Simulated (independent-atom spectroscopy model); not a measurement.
## Li₂EuGeS₄: photoelectron survey

Material: Li₂EuGeS₄, density 3.695 g/cm³ (from a cell in the Crystallography Open Database). Simulated survey. Each area is atoms × Dirac-Hartree-Slater cross section × dipole angular factor (unpolarised light) × TPP-2M mean free path, with flat transmission and tabulated elemental binding energies, so there are no chemical shifts. The TPP-2M gap parameter is set to 0, which shortens the paths if the solid is an insulator. At this photon energy non-dipole terms are ignored and TPP-2M is extrapolated. Listed are full shells bound by more than 14 eV, with kinetic energy above 150 eV and area above 1 % of the strongest (a doublet is listed only if both partners pass the cuts on binding and kinetic energy, and then whole if its stronger partner passes 1 %); Auger lines and the 2s levels of N, O and F are left out, and shallow levels are bands in real solids.

Input settings:

```yaml
task: "xps"
elements: ["Li", "Eu", "Ge", "S"]
counts: [2, 1, 1, 4]
density: 3.695   # g/cm^3
photon_energy: 5414.7   # eV
source_analyser_angle: 54.7   # deg
valence_electrons: 38
tpp_gap_parameter: 0.0   # eV
```

Conditions: photon energy 5414.7 eV, 54.7° between source and analyser.

```
binding energy (eV)  assignment  relative intensity
               22.0       Eu 5p                 2.4
               32.0       Eu 5s                 1.0
              120.8    Ge 3p3/2                 3.0
              124.9    Ge 3p1/2                 1.6
              127.7    Eu 4d5/2                 6.8
              133.0    Eu 4d3/2                 4.9
              162.5     S 2p3/2                 2.3
              163.6     S 2p1/2                 1.2
              180.1       Ge 3s                 3.6
              230.9        S 2s                10.1
              257.0    Eu 4p3/2                11.1
              284.0    Eu 4p1/2                 6.2
              360.0       Eu 4s                 5.8
             1127.5    Eu 3d5/2                32.0
             1158.6    Eu 3d3/2                23.2
             1217.0    Ge 2p3/2                19.8
             1248.1    Ge 2p1/2                10.7
             1414.6       Ge 2s                18.8
             1481.0    Eu 3p3/2                41.8
             1614.0    Eu 3p1/2                22.2
             1800.0       Eu 3s                17.5
             2472.0        S 1s               100.0
```

Q: How do the shares of the listed intensity compare with the atomic fractions?

A: Eu: 50.5 % of the intensity, 12.5 % of the atoms; S: 32.8 % of the intensity, 50.0 % of the atoms; Ge: 16.6 % of the intensity, 12.5 % of the atoms. Subshell cross sections and mean free paths differ from peak to peak. No peak is listed for Li (not excited, outside the range or under the cut).
